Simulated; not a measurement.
Level of theory: DFT, PBE, PAW with the program's default frozen-core files, scalar-relativistic.

Fixed geometries (conventional cell, sites, source; prototypes and MP cells may be hypothetical) and settings:

CdSe: F-43m, a = 6.14 Å, b = 6.14 Å, c = 6.14 Å, α = 90.00°, β = 90.00°, γ = 90.00°; Cd 4a (0.000 0.000 0.000), Se 4d (0.250 0.250 0.750); MP-relaxed cell mp-2691; 8×8×8 k mesh, smearing 0.03 eV, no spin
NaYSe2: R-3m, a = 4.12 Å, b = 4.12 Å, c = 20.77 Å, α = 90.00°, β = 90.00°, γ = 120.00°; Na 3a (0.000 0.000 0.000), Y 3b (0.667 0.333 0.833), Se 6c (0.000 0.000 0.756); MP-relaxed cell mp-999448; 9×9×9 k mesh, smearing 0.01 eV, no spin
RbLuSe2: R-3m, a = 4.13 Å, b = 4.13 Å, c = 23.61 Å, α = 90.00°, β = 90.00°, γ = 120.00°; Rb 3a (0.000 0.000 0.000), Lu 3b (0.333 0.667 0.167), Se 6c (0.000 0.000 0.232); COD 4318778, measured; 9×9×9 k mesh, smearing 0.01 eV, no spin
HgSe: F-43m, a = 6.07 Å, b = 6.07 Å, c = 6.07 Å, α = 90.00°, β = 90.00°, γ = 90.00°; Hg 4a (0.000 0.000 0.000), Se 4c (0.250 0.250 0.250); COD 1538962, reported; 9×9×9 k mesh, smearing 0.02 eV, no spin
BeSe: F-43m, a = 5.07 Å, b = 5.07 Å, c = 5.07 Å, α = 90.00°, β = 90.00°, γ = 90.00°; Be 4a (0.000 0.000 0.000), Se 4c (0.250 0.250 0.250); COD 9008837, reported, may be off; 10×10×10 k mesh, smearing 0.02 eV, no spin
NaInSe2: R-3m, a = 3.97 Å, b = 3.97 Å, c = 20.89 Å, α = 90.00°, β = 90.00°, γ = 120.00°; Na 3b (0.333 0.667 0.167), In 3a (0.000 0.000 0.000), Se 6c (0.000 0.000 0.260); COD 1537426, reported; 9×9×9 k mesh, smearing 0.01 eV, no spin

Semilocal functionals give too small gaps and can close them; gaps under 0.4 eV may also close off the mesh.

Spin–orbit coupling is left out, though it moves levels of the heavy atoms by tenths of an eV or more.

The table gives the Bader charge on Se.

```csv
compound,charge,gap
CdSe (F-43m),-0.72 e,0.55 eV
NaYSe2 (R-3m),-1.36 e,1.84 eV
RbLuSe2 (R-3m),-1.31 e,1.91 eV
HgSe (F-43m),-0.36 e,none
BeSe (F-43m),-1.58 e,2.54 eV
NaInSe2 (R-3m),-0.99 e,1.11 eV
```

Cost: 6 timed runs behind this (inputs of 2 to 4 atoms) took 21 to 62 s of wall time each (median 31 s), on one thread of Arm Neoverse V1 (where recorded). Some hosts were shared, so the times are rough. The program was a development build.
